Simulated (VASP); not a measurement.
# HfO2 (Fm-3m) in VASP: settings compared

The runs below take HfO2 through phonons, G0W0 quasiparticle levels, with LDA, PBE.

Everything below comes from runs of VASP 6.6.1. Logs are shortened: lines on timing, memory, paths and dates and some standing lists are left out, and cuts for length are marked.

## (1) Starting point

The structure is cubic, space group Fm-3m (No. 225). The conventional cell has a = 5.115 Å, b = 5.115 Å, c = 5.115 Å, α = 90.00°, β = 90.00°, γ = 90.00°. Hf (site symmetry m-3m) is surrounded by 8 O at 2.21 Å. O (site symmetry -43m) is surrounded by 4 Hf at 2.21 Å.

Measurements of this composition are mostly on another form, of space group No. 14.

## (2) Phonons, LDA

Input file POSCAR:

```
HfO2
1.0
    0.0000000000      2.5575000000      2.5575000000
    2.5575000000      0.0000000000      2.5575000000
    2.5575000000      2.5575000000      0.0000000000
Hf O
1 2
Cartesian
    0.0000000000      0.0000000000      0.0000000000
    3.8362500000      3.8362500000      3.8362500000
    1.2787500000      1.2787500000      1.2787500000
```

Input file INCAR.step1:

```
ALGO = Normal ; EDIFF = 1E-8
EDIFFG = -0.002 ; ENCUT = 980
IBRION = 2 ; ISIF = 3
ISMEAR = 0 ; LASPH = True
LCHARG = False ; LREAL = False
LWAVE = False ; NELM = 100
NSW = 40 ; PREC = Accurate
SIGMA = 0.1
```

Input file INCAR.step2:

```
ALGO = Normal ; EDIFF = 1E-8
ENCUT = 980 ; IBRION = 8
ISIF = 2 ; ISMEAR = 0
LASPH = True ; LCHARG = False
LREAL = False ; LWAVE = False
NELM = 100 ; NSW = 1
PREC = Accurate ; SIGMA = 0.1
```

Input file KPOINTS:

```
k-points
0
Gamma
  7 7 7
```

Potentials or basis: VASP PAW LDA potentials, release 64 (Hf_pv, O_h).

Command:

```sh
cat potpaw_LDA.64/Hf_pv/POTCAR potpaw_LDA.64/O_h/POTCAR > POTCAR
cp INCAR.step1 INCAR
mpirun -np 1 vasp_std > vasp.out
cp CONTCAR POSCAR
cp INCAR.step2 INCAR
mpirun -np 1 vasp_std > vasp.out
```

OUTCAR:

```text
EDIFF = 1E-8
   ENCUT = 980
   IBRION = 8
   ISIF = 2
   ISMEAR = 0
   LASPH = True
   LREAL = False
   NELM = 100
   NSW = 1
   PREC = Accurate

 ion  position               nearest neighbor table
   1  0.000  0.000  0.000-   2 2.16   2 2.16   2 2.16   2 2.16   3 2.16   3 2.16   3 2.16   3 2.16

   2  0.750  0.750  0.750-   1 2.16   1 2.16   1 2.16   1 2.16
   3  0.250  0.250  0.250-   1 2.16   1 2.16   1 2.16   1 2.16

  LATTYP: Found a face centered cubic cell.
 ALAT       =     4.9826231238

  Lattice vectors:

 A1 = (   0.0000000000,   2.4913115619,   2.4913115619)
 A2 = (   2.4913115619,   0.0000000000,   2.4913115619)
 A3 = (   2.4913115619,   2.4913115619,   0.0000000000)

Analysis of symmetry for initial positions (statically):
=====================================================================
 Subroutine PRICEL returns:
 Original cell was already a primitive cell.

 Routine SETGRP: Setting up the symmetry group for a
 face centered cubic supercell.

 Subroutine GETGRP returns: Found 48 space group operations
 (whereof 48 operations were pure point group operations)
 out of a pool of 48 trial point group operations.

The static configuration has the point symmetry O_h .

Analysis of symmetry for dynamics (positions and initial velocities):
=====================================================================
 Subroutine PRICEL returns:
 Original cell was already a primitive cell.

 Routine SETGRP: Setting up the symmetry group for a
 face centered cubic supercell.

 Subroutine GETGRP returns: Found 48 space group operations
 (whereof 48 operations were pure point group operations)
 out of a pool of 48 trial point group operations.

The dynamic configuration has the point symmetry O_h .

 Subroutine INISYM returns: Found 48 space group operations
 (whereof 48 operations are pure point group operations),
 and found     1 'primitive' translations

----------------------------------------------------------------------------------------

                                     Primitive cell

  volume of cell :      30.9253

  direct lattice vectors                    reciprocal lattice vectors
     0.000000000  2.491311562  2.491311562    -0.200697499  0.200697499  0.200697499
     2.491311562  0.000000000  2.491311562     0.200697499 -0.200697499  0.200697499
     2.491311562  2.491311562  0.000000000     0.200697499  0.200697499 -0.200697499

  length of vectors
     3.523246599  3.523246599  3.523246599     0.347618265  0.347618265  0.347618265

  position of ions in fractional coordinates (direct lattice)
     0.000000000  0.000000000  0.000000000
     0.750000000  0.750000000  0.750000000
     0.250000000  0.250000000  0.250000000

  ion indices of the primitive-cell ions
   primitive index   ion index
                 1           1
                 2           2
                 3           3

----------------------------------------------------------------------------------------

 KPOINTS: k-points

Automatic generation of k-mesh.
 Grid dimensions read from file:
 generate k-points for:    7    7    7

 Generating k-lattice:

  Cartesian coordinates                     Fractional coordinates (reciprocal lattice)
[... 100 lines left out ...]
  ext. energy  EPLUGINS =         0.00000000
  ---------------------------------------------------
  free energy    TOTEN  =       -33.09329042 eV

  energy without entropy =      -33.09329042  energy(sigma->0) =      -33.09329042

 E-fermi :   5.3743     XC(G=0): -12.5939

 val. band max:        4.9235598107   @ k =  -0.4286   0.4286   0.0000
 cond. band min:       8.8262167502   @ k =   0.0000   0.0000   0.0000
 fundamental gap:      3.9026569395
 Fermi energy:         5.3742874304

 k-point     1 :       0.0000    0.0000    0.0000
  band No.  band energies     occupation
      1     -24.2400      2.00000
      2     -24.2400      2.00000
      3     -24.2400      2.00000
      4     -13.7850      2.00000
      5     -10.3525      2.00000
      6      -0.7156      2.00000
      7      -0.7156      2.00000
      8      -0.7156      2.00000
      9       4.3830      2.00000
     10       4.3830      2.00000
     11       4.3830      2.00000
     12       8.8262      0.00000
     13       8.8262      0.00000
     14      11.1334      0.00000
[... 331 lines left out ...]
      4     -11.6399      2.00000
      5     -11.4494      2.00000
      6      -0.7486      2.00000
      7       0.0139      2.00000
      8       2.0445      2.00000
      9       2.3551      2.00000
     10       3.6506      2.00000
     11       4.6257      2.00000
     12       9.6736      0.00000
     13      10.3618      0.00000
     14      12.4829      0.00000
     15      12.7437      0.00000

------------------------ aborting loop because EDIFF is reached ----------------------------------------

  FORCE on cell =-STRESS in cart. coord.  units (eV):
  Direction    XX          YY          ZZ          XY          YZ          ZX
  --------------------------------------------------------------------------------------
  -------------------------------------------------------------------------------------
  Total       -0.0077126     -0.0077126     -0.0077126      0.0000000      0.0000000      0.0000000
  in kB       -0.3995747     -0.3995747     -0.3995747      0.0000000      0.0000000      0.0000000
  external PRESSURE =      -0.3995747 kB  Pullay stress =       0.0000000 kB

 VOLUME and BASIS-vectors are now :
 -----------------------------------------------------------------------------
  energy-cutoff  :      980.00
  volume of cell :       30.93
      direct lattice vectors                 reciprocal lattice vectors
     0.000000000  2.491311562  2.491311562    -0.200697499  0.200697499  0.200697499
     2.491311562  0.000000000  2.491311562     0.200697499 -0.200697499  0.200697499
     2.491311562  2.491311562  0.000000000     0.200697499  0.200697499 -0.200697499

 POSITION                                       TOTAL-FORCE (eV/Angst)
 -----------------------------------------------------------------------------------
      0.00000      0.00000      0.00000         0.000000     -0.000000     -0.000000
      3.73697      3.73697      3.73697         0.000000     -0.000000      0.000000
      1.24566      1.24566      1.24566        -0.000000      0.000000     -0.000000
 -----------------------------------------------------------------------------------
    total drift:                                0.000000      0.000000      0.000000

  FREE ENERGIE OF THE ION-ELECTRON SYSTEM (eV)
  ---------------------------------------------------
  free  energy   TOTEN  =       -33.0932904177 eV

  energy  without entropy=      -33.0932904177  energy(sigma->0) =      -33.09329042

[... ionic steps 2 to 3 ...]

--------------------------------------- Ionic step        4  -------------------------------------------

------------------------ aborting loop because EDIFF is reached ----------------------------------------

[... ionic steps 5 to 6 ...]

--------------------------------------- Ionic step        7  -------------------------------------------

 Free energy of the ion-electron system (eV)
  ---------------------------------------------------
  ---------------------------------------------------
  free energy    TOTEN  =        -0.72772933 eV

  energy without entropy =       -0.72772933

------------------------ aborting loop because EDIFF is reached ----------------------------------------

 INTERNAL STRAIN TENSOR  FOR ION    2  DIRECTION 1   (eV/Angst):
 -----------------------------------------------------------------------------
     0.00136  0.00000  0.00000
     0.00000 -0.00033  8.89662
     0.00000  8.89662 -0.00033

 INTERNAL STRAIN TENSOR FOR ION    3 for displacements in x,y,z  (eV/Angst):
          X           Y           Z          XY          YZ          ZX
  --------------------------------------------------------------------------------
  x    -0.00000     0.00000     0.00000     0.00000    -8.89662     0.00000
  y     0.00000    -0.00000     0.00000     0.00000     0.00000    -8.89662
  z     0.00000     0.00000    -0.00000    -8.89662     0.00000     0.00000

 SECOND DERIVATIVES (NOT SYMMETRIZED)
 ------------------------------------
               1X          1Y          1Z          2X          2Y          2Z          3X          3Y          3Z
  1X    -6.744185    0.000000    0.000000    3.372092    0.000000    0.000000    3.372092    0.000000    0.000000
  1Y     0.000000   -6.744185    0.000000    0.000000    3.372092    0.000000    0.000000    3.372092    0.000000
  1Z     0.000000    0.000000   -6.744185    0.000000    0.000000    3.372092    0.000000    0.000000    3.372092
  2X     3.387472    0.000000   -0.000000  -12.509780    0.000000    0.000000    9.122308    0.000000    0.000000
  2Y     0.000000    3.387472    0.000000    0.000000  -12.509780    0.000000    0.000000    9.122308    0.000000
  2Z    -0.000000    0.000000    3.387472    0.000000    0.000000  -12.509780    0.000000    0.000000    9.122308
  3X     3.387472    0.000000   -0.000000    9.122308    0.000000    0.000000  -12.509780    0.000000    0.000000
  3Y     0.000000    3.387472    0.000000    0.000000    9.122308    0.000000    0.000000  -12.509780    0.000000
  3Z    -0.000000    0.000000    3.387472    0.000000    0.000000    9.122308    0.000000    0.000000  -12.509780

 Eigenvectors and eigenvalues of the dynamical matrix
 ----------------------------------------------------

   1 f  =   18.177743 THz   114.214125 2PiTHz  606.344228 cm-1    75.177069 meV
             X         Y         Z           dx          dy          dz
      0.000000  0.000000  0.000000    -0.000000    0.000000   -0.000000
      3.736967  3.736967  3.736967    -0.705823    0.042588    0.000000
      1.245656  1.245656  1.245656     0.705823   -0.042588    0.000000
[... 43 lines left out ...]
   9 f/i=    0.006369 THz     0.040017 2PiTHz    0.212446 cm-1     0.026340 meV
             X         Y         Z           dx          dy          dz
      0.000000  0.000000  0.000000     0.031788   -0.039830   -0.919762
      3.736967  3.736967  3.736967     0.009496   -0.011898   -0.274752
      1.245656  1.245656  1.245656     0.009496   -0.011898   -0.274752

--------------------------------------------------------------------------------------------------------

 ELASTIC MODULI CONTR FROM IONIC RELAXATION (kBar)
 Direction    XX          YY          ZZ          XY          YZ          ZX
 --------------------------------------------------------------------------------
 XX          -0.0000      0.0000      0.0000      0.0000     -0.0000      0.0000
 YY           0.0000     -0.0000      0.0000      0.0000      0.0000     -0.0000
 ZZ           0.0000      0.0000     -0.0000     -0.0000      0.0000      0.0000
 XY           0.0000      0.0000     -0.0000   -379.1210      0.0000      0.0000
 YZ          -0.0000      0.0000      0.0000      0.0000   -379.1210     -0.0000
 ZX           0.0000     -0.0000      0.0000      0.0000     -0.0000   -379.1210
 --------------------------------------------------------------------------------
```

Wall time 3.7 min (1 thread of Intel Xeon Platinum 8559C (Emerald Rapids), shared host); peak memory 0.34 GiB.

Results:

* Relaxed volume: 10.31 Å³/atom
* Relaxed cell: a = 3.523 Å, b = 3.523 Å, c = 3.523 Å, α = 60.00°, β = 60.00°, γ = 60.00°
* Space group after relaxing (to 0.05 Å): Fm-3m (No. 225)
* Highest phonon frequency at Γ, LO-TO splitting left out: 606 cm⁻¹

The path:
```
step  energy change (eV)  largest force (eV/Å)  pressure (GPa)  volume (Å³)
   1              0.0000                0.0000          -19.28        33.46
   2              0.2919                0.0000           45.59        27.37
   3             -0.1630                0.0000           -0.77        31.01
   4             -0.1632                0.0000           -0.11        30.94
   5             -0.1632                0.0000            0.35        30.89
   6             -0.1632                0.0000           -0.47        30.98
   7             -0.1632                0.0000            0.00        30.93
```

Final structure:
```
CELL_PARAMETERS angstrom
0.00000 2.49131 2.49131
2.49131 0.00000 2.49131
2.49131 2.49131 0.00000
ATOMIC_POSITIONS crystal
Hf 0.00000 0.00000 0.00000
O 0.75000 0.75000 0.75000
O 0.25000 0.25000 0.25000
```

Phonon frequencies in cm⁻¹ (negative: imaginary):
| q point | frequencies |
| --- | --- |
| (0.000, 0.000, 0.000) | 0 0 0 260 260 260 606 606 606 |

[end of part 1 of 4]
